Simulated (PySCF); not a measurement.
The system is LiBr.

```
Br Li
1.0
     0.00000    2.75065    2.75065
     2.75065    0.00000    2.75065
     2.75065    2.75065    0.00000
Br Li
1 1
Direct
  0.50000 0.50000 0.50000
  0.00000 0.00000 0.00000
```

Base run:

| Item | Value |
| --- | --- |
| Program | PySCF 2.14.0 |
| Functional | PBEsol |
| Potentials or basis | DZVP-MOLOPT-SR/GTH-PBE (potentials made for PBE) |
| k mesh | 8 × 8 × 8 |
| Occupations | fermi-dirac, width 0.05 eV |
| Spin | no spin polarisation |

Its results: band gap on the k mesh 4.69 eV, direct.

Task: The run is repeated on the same cell with these changes: functional from PBEsol to PBE. What comes out?

Result: Band gap on the k mesh 4.90 eV, direct.

Caveats: the basis of atomic orbitals isn't converged, which shifts pressures, moduli and gaps.

Time and hardware: of two timed runs behind this, the shorter needed 3.9 min of wall time and the longer 5.1 min, on 4 threads of Arm Neoverse V2 or Intel Xeon Platinum 8259CL (Skylake/Cascade Lake). Shared hosts.
